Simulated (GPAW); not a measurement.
Wanted: an ASE script for a GPAW 26.7.0 run.

| Property | Result |
| --- | --- |
| Task | band structure |
| Functional | PBEsol |
| Potentials or basis | PAW data sets generated in the run's folder for this functional |
| Cutoff | 800 eV |
| Basis | pw |
| k mesh | 5 × 5 × 5 |
| Occupations | fermi-dirac, width 0.05 eV |
| Spin | collinear spin, ferromagnetic start |
| Starting moments | [1.0, 1.0, 1.0, 0.0, 0.0, 0.0] μB |
| Maxiter | 150 |
| Band path | GLB1,BZGX,QFP1Z,LP |
| Band points | 60 |

The system is Mg2SiNi3.

```
Ni Si Mg
1.0
     2.47435    1.42856    3.65502
    -2.47435    1.42856    3.65502
     0.00000   -2.85713    3.65502
Ni Si Mg
3 1 2
Direct
  0.00000 0.50000 0.50000
  0.50000 0.00000 0.50000
  0.50000 0.50000 0.00000
  0.50000 0.50000 0.50000
  0.87469 0.87469 0.87469
  0.12531 0.12531 0.12531
```

The cell comes from a database or a generator and needn't be the stable form of this composition.

The input as run:

run.py

```python
from ase import Atoms
from ase.dft.bandgap import bandgap
from ase.io import write
from ase.units import GPa
from gpaw import GPAW, PW, setup_paths

setup_paths.insert(0, '.')

atoms = Atoms(['Ni', 'Ni', 'Ni', 'Si', 'Mg', 'Mg'],
              cell=[[2.474346759, 1.4285647674, 3.6550155057],
                    [-2.474346759, 1.4285647674, 3.6550155057],
                    [0.0, -2.8571295347, 3.6550155057]],
              scaled_positions=[[0.0, 0.5, 0.5],
                                [0.5, 0.0, 0.5],
                                [0.5, 0.5, 0.0],
                                [0.5, 0.5, 0.5],
                                [0.874689, 0.874689, 0.874689],
                                [0.125311, 0.125311, 0.125311]],
              pbc=True)
atoms.set_initial_magnetic_moments([1.0, 1.0, 1.0, 0.0, 0.0, 0.0])

calc = GPAW(mode=PW(800),
            xc='PBEsol',
            kpts={'size': (5, 5, 5), 'gamma': True},
            occupations={'name': 'fermi-dirac', 'width': 0.05},
            nbands=60,
            convergence={'density': 1e-05, 'energy': 1e-05},
            maxiter=150,
            txt='gpaw.txt')
atoms.calc = calc
energy = atoms.get_potential_energy()
forces = atoms.get_forces()
stress = atoms.get_stress()
calc.write('gs.gpw')
write('result.traj', atoms)
print(f'Energy: {energy:.6f} eV')
print('Forces (eV/A):')
print(forces.round(4))
print('Stress (GPa):', (stress / GPa).round(3))
print('Moments:', calc.get_magnetic_moments().round(3))
print('Fermi level:', round(calc.get_fermi_level(), 4), 'eV')
print(f'Gap: {bandgap(calc)[0]:.4f} eV, direct: {bandgap(calc, direct=True)[0]:.4f} eV')

path = atoms.cell.bandpath('GLB1,BZGX,QFP1Z,LP', npoints=60, eps=1e-4)
bs_calc = calc.fixed_density(kpts=path, symmetry='off', nbands=83,
                             convergence={'bands': 'CBM+6.0', 'eigenstates': 1e-6}, txt='bands.txt')
bs = bs_calc.band_structure()
bs.write('bs.json')
print(f'Gap on the path: {bandgap(bs_calc)[0]:.4f} eV')
```

Potentials or basis: PAW data sets generated in the run's folder for this functional, pw.

Run with:

```sh
$ gpaw-setup -f PBEsol Mg Ni Si
$ OMP_NUM_THREADS=1 python run.py
```

Results of the run:

The pressure is 0.5 GPa and the largest force is 0.013 eV/Å. The band gap along the path is none (metal or under the smearing width) and the net moment is 0.00 μB per cell.

Caveat: the stock nickel data set gives pressures a few GPa off other programs.

Run time: 9.2 min on 1 thread of Arm Neoverse V2, on a shared host, peak memory 1.2 GiB.
